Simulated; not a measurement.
**KZnAs: do energies and stresses tell the same story?**

Computed with DFT PBE, scalar-relativistic, plane waves, PAW.

Plane waves to 420 eV, a k mesh through Γ of 12×12×4 on the computed 6-atom cell and Gaussian smearing (0.02 eV); no spin polarisation.

Relaxed cell: P6_3/mmc, a = 4.263 Å, b = 4.263 Å, c = 10.408 Å, α = 90.00°, β = 90.00°, γ = 120.00°, 6 atoms in the primitive cell. Whether it is the stable form of this composition wasn't checked.

Energies at zero smearing and pressures from the stress tensor, at volumes with shape and atoms relaxed:
```
V (Å³/atom) E − E(first) (meV/atom) P (GPa)
     24.027                     0.00     4.55
     24.846                   -19.57     3.15
     25.665                   -32.51     1.95
     26.484                   -39.75     0.92
     27.303                   -42.09     0.02
     28.123                   -40.23    -0.74
     28.942                   -34.74    -1.39
     30.034                   -22.67    -2.12
```

Task: Check P = −dE/dV between neighbouring volumes, and get the bulk modulus from the pressures alone.

Result: With 1 eV/Å³ = 160.2 GPa:
```
middle V (Å³/atom)  −ΔE/ΔV (GPa) mean P (GPa)
            24.437         3.827         3.849
            25.256         2.531         2.549
            26.075         1.416         1.432
            26.894         0.459         0.467
            27.713        -0.365        -0.358
            28.532        -1.073        -1.064
            29.488        -1.771        -1.755
```

The two differ by 0.02 GPa at most. The mean of two end pressures misses the average over a step by about ΔV² P″/12, up to 0.02 GPa here; with that taken off 0.00 GPa remains. Around V = 27.303 Å³/atom, the two neighbours give B = −V ΔP/ΔV = 27.303 × 1.65 / 1.638 = 27.5 GPa, against B0 = 27.3 GPa from the Birch–Murnaghan fit of the energies.

Wall-clock times with 6 atoms in the input, where recorded: PBE fixed-volume relaxation (7 runs), 50 to 76 s each; PBE cell relaxation, 68 s; PBE single point, 1.9 min. They ran on one thread (processor not recorded). Launch command: `dft run input.yaml --threads 1 --pin off --max-ram 2560MiB --backend cpu --events-out ev --progress --plain --runs-dir out`. Each time covers all that its run computed. The program was a development build.
